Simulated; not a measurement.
The system is MnIr.

```xyz
2
Lattice="1.3246 0.7648 4.2399 -1.3246 0.7648 4.2399 0.0000 -1.5295 4.2399" Properties=species:S:1:pos:R:3 pbc="T T T"
Ir    0.0000    0.0000    0.0000
Mn    0.0000    0.0000    6.3598
```

The cell comes from a database or a generator and needn't be the stable form of this composition.

| Item | Value |
| --- | --- |
| Program | unnamed code |
| Task | relaxation of cell and atoms |
| Functional | HSEsol |
| Potentials or basis | built-in PAW |
| Cutoff | 420 eV (not typed: the program's choice for these potentials) |
| k mesh | 6 × 6 × 6 |
| Occupations | fermi-dirac, width 0.05 eV |
| Spin | collinear spin, ferromagnetic start |
| Starting moments | [0.6, 4.0] μB |

At the start: volume 12.88 Å³/atom.

Question: How do energy, volume and symmetry change on relaxing?

Answer: It ends after 8 steps and the volume is 14.54 Å³/atom (+12.8 %); space group R-3m (No. 166, to 0.05 Å); moment 4.96 μB per cell.

Step by step:
```csv
step,energy change (eV),largest force (eV/Å),volume (Å³)
1,0.0000,0.0000,25.77
2,-0.2658,0.0000,28.73
3,-0.2745,0.0000,28.83
4,-0.2773,0.0000,29.03
5,-0.2775,0.0000,29.05
6,-0.2775,0.0000,29.08
7,-0.2775,0.0000,29.08
8,-0.2805,0.0000,29.08
```

Final structure:
```yaml
crystal:
  lattice:
    - [1.40851, 0.81320, 4.23092]
    - [-1.40851, 0.81320, 4.23092]
    - [0.00000, -1.62641, 4.23092]
  atoms:
    - { symbol: Ir, position: [0.00000, 0.00000, 0.00000] }
    - { symbol: Mn, position: [0.50000, 0.50000, 0.50000] }
```

Caveat: the k mesh is coarse (spacing up to 0.46 Å⁻¹), so the values aren't converged, least of all with exact exchange; the magnetic or orbital state may not be the lowest; the plane-wave basis is chosen anew once the cell has moved, so the energies of steps on either side of that aren't comparable; the PAW data sets come from PBE, with cores solved anew for the run's functional, which leaves a small shift of forces and pressure.

Time and hardware: a run of the HSEsol cell relaxation behind this (2 atoms in its input) took 5.1 min of wall time on 2 threads of Arm Neoverse V2, with a peak memory of 1.3 GiB. Launch command: `dft run input.yaml --threads 2 --pin off --max-ram 5632MiB --backend cpu --events-out ev --progress --plain --runs-dir out`. The host was shared, and the program was a development build.
